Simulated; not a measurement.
## Rb$_{2}$O: what symmetry allows forces and stress to be

```
CELL_PARAMETERS angstrom
0.00000 3.41940 3.44936
3.32211 0.01115 3.43821
3.32211 3.40825 0.01115
ATOMIC_POSITIONS crystal
Rb 0.23512 0.30405 0.25240
Rb 0.79156 0.74760 0.69595
O 0.97332 0.94836 0.05164
```

These are results of an electronic-structure code, DFT PBE, scalar-relativistic, plane waves, PAW, not measurements.

Plane waves to 420 eV, a k mesh through Γ of 8×8×8 on the computed 3-atom cell and Gaussian smearing (0.02 eV); no spin polarisation.

This distorted cell has space group Cm, with 2 operations.

Q: Without a calculation: in which directions can each atom feel a force?

A: A force must be left unchanged by every operation that keeps its atom in place, so it lies in the space that those operations leave fixed. Atoms that the group maps onto each other feel forces of one size.
```tsv
atom	site symmetry	operations at the site	equivalent to atom	allowed force (Cartesian)
Rb1	1	1	1	any direction
Rb2	1	1	1	any direction
O3	m	2	3	in the plane normal to (1.00, 0.00, 0.00)
```

That leaves 5 independent force components of 9, tied by 2 conditions that the forces sum to zero, so 3 remain. A relaxation in this cell that keeps the symmetry moves the atoms in these directions alone.

Q: And the stress tensor?

A: It must be invariant under the point group, which leaves 4 independent components: xz, xy vanish.

Q: Do the computed values obey this?

A: Yes. Forces (eV/Å):
```
Rb1 -1.208  0.358 -0.446
Rb2  1.208  0.358 -0.446
O3   0.000 -0.716  0.891
```

Stress (GPa, compression positive, xx yy zz yz xz xy): 6.58 2.61 1.57 -1.28 0.00 0.00. The program imposes the same operations on density, forces and stress, so this confirms the analysis and is no independent test of the calculation.

Timing: the PBE single point behind this (3 atoms in its input) took 4.8 s of wall time on one thread (processor not recorded). The program was a development build.
